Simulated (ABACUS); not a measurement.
Set up this calculation in ABACUS 3.10.1, as the native input.

```
Task                                          : single point
Functional                                    : PBEsol
Potentials or basis                           : SG15 ONCV 1.2 PBE
Cutoff                                        : 1184 eV
Density cutoff                                : 4735 eV
Basis                                         : plane waves
k mesh                                        : 6 × 6 × 6
Occupations                                   : fermi-dirac, width 0.05 eV
Spin                                          : no spin polarisation
Radial cutoff of the potentials (pseudo_rcut) : 7 bohr
SCF threshold on the density                  : 1e-08
Max SCF steps                                 : 100
Eigensolver                                   : dav
Mixing                                        : broyden
Mixing share                                  : 0.7
Symmetry key                                  : 1
Bands                                         : 30
```

The system is TlBiSe2.

```xyz
4
Lattice="2.1412 1.2362 7.5850 -2.1412 1.2362 7.5850 0.0000 -2.4724 7.5850" Properties=species:S:1:pos:R:3 pbc="T T T"
Bi    0.0000    0.0000    0.0000
Tl    0.0000    0.0000   11.3775
Se    0.0000    0.0000    5.9435
Se    0.0000    0.0000   16.8114
```

The cell comes from a database or a generator and needn't be the stable form of this composition.

The input as run:

INPUT

```
INPUT_PARAMETERS
suffix              TlBiSe2
calculation         scf
basis_type          pw
pseudo_dir          ./
symmetry            1
dft_functional      pbesol
ecutwfc             87
pseudo_rcut         7
nspin               1
nbands              30
ks_solver           dav
smearing_method     fd
smearing_sigma      0.00367493
scf_thr             1e-08
scf_nmax            100
mixing_type         broyden
mixing_beta         0.7
cal_force           1
cal_stress          1
out_chg             1
out_pot             2
out_elf             1
```

STRU

```
ATOMIC_SPECIES
Bi 208.9804 Bi_ONCV_PBE-1.2.upf
Tl 204.3800 Tl_ONCV_PBE-1.2.upf
Se 78.9710 Se_ONCV_PBE-1.2.upf

LATTICE_CONSTANT
1.8897261246

LATTICE_VECTORS
2.1411642013 1.2362017280 7.5849806900
-2.1411642013 1.2362017280 7.5849806900
0.0000000000 -2.4724034560 7.5849806900

ATOMIC_POSITIONS
Direct

Bi
0.0
1
0.0000000000 0.0000000000 0.0000000000 1 1 1

Tl
0.0
1
0.5000000000 0.5000000000 0.5000000000 1 1 1

Se
0.0
2
0.2611963700 0.2611963700 0.2611963700 1 1 1
0.7388036300 0.7388036300 0.7388036300 1 1 1
```

KPT

```
K_POINTS
0
Gamma
6 6 6 0 0 0
```

Potentials or basis: SG15 ONCV 1.2 PBE, plane waves.

The run is started by

```sh
$ OMP_NUM_THREADS=1 mpirun -np 4 abacus > log
```

Results of the run:

```json
{
  "Pressure": "-1.3 GPa",
  "Largest force": "0.111 eV/Å",
  "Band gap on the k mesh": "0.08 eV, direct"
}
```

Caveat: the potentials were made for another functional, which shifts forces and pressure; spin-orbit coupling is left out, which as a rule narrows the gap of such compounds by several tenths of an eV.

Wall time 100 s on 4 MPI ranks on AMD EPYC 9R45 96-Core Processor (Zen 5), with other jobs on the host, peak memory 0.64 GiB a rank.
